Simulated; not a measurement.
Level of theory: DFT PBE, scalar-relativistic, plane waves, PAW.

Structure of YZn:

```xyz
2
Lattice="3.5787 0.0000 0.0000 0.0000 3.5787 0.0000 0.0000 0.0000 3.5787" Properties=species:S:1:pos:R:3 pbc="T T T"
Y     0.0000    0.0000    0.0000
Zn    1.7893    1.7893    1.7893
```

Settings: cutoff 420 eV, Γ-centred mesh 12×12×12 on the computed 2-atom cell, Gaussian smearing of 0.10 eV; no spin polarisation.

Levels along Γ–X–M–Γ–R–X | R–M, in eV from the Fermi level, sorted by energy at each point. Points in fractions of the primitive reciprocal vectors: Γ (0.000 0.000 0.000), X (0.000 0.500 0.000), M (0.500 0.500 0.000), R (0.500 0.500 0.500).
| point | k (1/Å, with 2π) | band 9 | band 10 | band 11 | band 12 | band 13 | band 14 | band 15 |
| --- | --- | --- | --- | --- | --- | --- | --- | --- |
| Γ | 0.000 | -6.82 | -6.82 | -0.02 | -0.02 | 4.22 | 4.22 | 4.22 |
| - | 0.125 | -6.82 | -6.82 | -0.04 | -0.01 | 3.70 | 3.70 | 4.23 |
| - | 0.251 | -6.81 | -6.67 | -0.14 | 0.05 | 3.06 | 3.06 | 3.94 |
| - | 0.376 | -6.81 | -6.31 | -0.48 | 0.13 | 2.50 | 2.50 | 3.72 |
| - | 0.502 | -6.80 | -5.83 | -1.12 | 0.23 | 2.04 | 2.04 | 3.96 |
| - | 0.627 | -6.80 | -5.23 | -1.93 | 0.32 | 1.70 | 1.70 | 4.32 |
| - | 0.752 | -6.80 | -4.56 | -2.77 | 0.39 | 1.49 | 1.49 | 4.33 |
| X | 0.878 | -6.80 | -4.06 | -3.33 | 0.42 | 1.42 | 1.42 | 4.34 |
| - | 1.003 | -6.80 | -4.06 | -3.24 | 0.48 | 1.32 | 1.47 | 4.23 |
| - | 1.129 | -6.82 | -4.05 | -2.96 | 0.63 | 1.06 | 1.62 | 3.95 |
| - | 1.254 | -6.79 | -4.03 | -2.53 | 0.72 | 0.84 | 1.85 | 3.60 |
| - | 1.379 | -6.75 | -4.00 | -1.97 | 0.38 | 0.98 | 2.14 | 3.27 |
| - | 1.505 | -6.72 | -3.96 | -1.34 | 0.09 | 0.92 | 2.44 | 3.00 |
| - | 1.630 | -6.69 | -3.92 | -0.68 | -0.10 | 0.58 | 2.68 | 2.83 |
| M | 1.756 | -6.68 | -3.91 | -0.17 | -0.17 | 0.18 | 2.78 | 2.78 |
| - | 1.933 | -6.70 | -3.95 | -0.84 | -0.15 | 0.80 | 2.65 | 2.83 |
| - | 2.110 | -6.75 | -4.25 | -1.25 | -0.12 | 1.21 | 2.42 | 3.00 |
| - | 2.288 | -6.81 | -4.92 | -0.98 | -0.07 | 1.31 | 2.30 | 3.25 |
| - | 2.465 | -6.82 | -5.71 | -0.37 | -0.04 | 1.41 | 2.42 | 3.56 |
| - | 2.643 | -6.81 | -6.38 | -0.03 | -0.02 | 2.06 | 2.82 | 3.88 |
| - | 2.820 | -6.82 | -6.80 | -0.03 | 0.00 | 3.25 | 3.49 | 4.13 |
| Γ | 2.997 | -6.82 | -6.82 | -0.02 | -0.02 | 4.22 | 4.22 | 4.22 |
| - | 3.214 | -6.82 | -6.73 | -0.01 | -0.01 | 2.90 | 3.62 | 3.62 |
| - | 3.432 | -6.84 | -6.11 | 0.04 | 0.04 | 1.61 | 2.77 | 2.77 |
| - | 3.649 | -6.86 | -5.22 | -0.02 | -0.02 | 0.96 | 2.16 | 2.16 |
| - | 3.866 | -6.81 | -4.29 | -0.51 | -0.51 | 1.15 | 2.29 | 2.29 |
| - | 4.083 | -6.75 | -3.43 | -1.17 | -1.17 | 1.78 | 3.04 | 3.04 |
| - | 4.301 | -6.70 | -2.54 | -1.66 | -1.66 | 0.57 | 4.12 | 4.12 |
| R | 4.518 | -6.68 | -1.84 | -1.84 | -1.84 | -0.47 | 5.14 | 5.14 |
| - | 4.695 | -6.69 | -2.37 | -1.73 | -1.72 | 0.30 | 4.16 | 4.22 |
| - | 4.872 | -6.71 | -3.05 | -1.49 | -1.37 | 1.67 | 3.01 | 3.10 |
| - | 5.050 | -6.74 | -3.55 | -1.47 | -0.83 | 2.18 | 2.37 | 2.94 |
| - | 5.227 | -6.77 | -3.86 | -1.96 | -0.16 | 1.43 | 2.63 | 2.65 |
| - | 5.404 | -6.80 | -4.01 | -2.63 | 0.56 | 0.88 | 2.02 | 3.43 |
| - | 5.582 | -6.81 | -4.05 | -3.15 | 0.54 | 1.17 | 1.58 | 4.10 |
| X | 5.759 | -6.80 | -4.06 | -3.33 | 0.42 | 1.42 | 1.42 | 4.34 |
| R | 5.759 | -6.68 | -1.84 | -1.84 | -1.84 | -0.47 | 5.14 | 5.14 |
| - | 5.885 | -6.68 | -2.16 | -1.78 | -1.78 | -0.03 | 4.24 | 5.02 |
| - | 6.010 | -6.68 | -2.67 | -1.61 | -1.61 | 0.84 | 3.13 | 4.70 |
| - | 6.136 | -6.68 | -3.12 | -1.33 | -1.33 | 1.88 | 2.13 | 4.26 |
| - | 6.261 | -6.68 | -3.47 | -0.98 | -0.98 | 1.30 | 3.03 | 3.77 |
| - | 6.386 | -6.68 | -3.72 | -0.61 | -0.61 | 0.69 | 3.29 | 3.29 |
| - | 6.512 | -6.68 | -3.86 | -0.30 | -0.30 | 0.31 | 2.92 | 2.92 |
| M | 6.637 | -6.68 | -3.91 | -0.17 | -0.17 | 0.18 | 2.78 | 2.78 |

Cost: 1 run of about 0.3 core-minutes, on Arm Neoverse V1 (shared hosts).